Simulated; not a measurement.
GdP:

```
Gd P
1.0
     0.00000    2.86994    2.86994
     2.86994    0.00000    2.86994
     2.86994    2.86994    0.00000
Gd P
1 1
Direct
  0.00000 0.00000 0.00000
  0.50000 0.50000 0.50000
```

The cell comes from a database or a generator and needn't be the stable form of this composition.

Alike in all runs: program unnamed; functional PBEsol; potentials or basis built-in PAW; cutoff 420 eV (not typed: the program's choice for these potentials); k mesh 8 × 8 × 8; occupations fermi-dirac, width 0.05 eV.

Starts and where they ended:

| start | free energy over the lowest (meV/atom) | net moment (μB) | site or absolute moments (μB) | gap |
| --- | --- | --- | --- | --- |
| collinear spin, random start of up to 5.07 μB | 0.0 | -6.98 | Gd -6.93; P +0.07 | none (metal or under the smearing width) |
| collinear spin, ferromagnetic start of up to 7 μB | 0.0 | 6.98 | Gd +6.93; P -0.07 | none (metal or under the smearing width) |
| collinear spin, ferromagnetic start of up to 8.5 μB | 0.0 | 6.98 | Gd +6.93; P -0.07 | none (metal or under the smearing width) |
| no spin polarisation | 3823.0 | - | - | none (metal or under the smearing width) |

Allowing spin polarisation gains 3823 meV/atom. A still lower state may exist.

Caveats: without U or exact exchange the f levels are misplaced, which can close gaps and shift moments and volumes; spin-orbit coupling is left out, which moves the levels of the heavy elements (some runs); a cell with one magnetic atom can't hold antiferromagnetic order, which such compounds often take (some runs).

Time and hardware: 4 timed runs behind this (PBEsol single point; inputs of 2 atoms) took 0.85 to 2.5 s of wall time each, on 2 threads of Arm Neoverse V2. Launch command: `dft run input.yaml --threads 2 --pin off --max-ram 5632MiB --backend cpu --events-out ev --progress --plain --runs-dir out`. The hosts were shared, so the times are rough. The program was a development build.
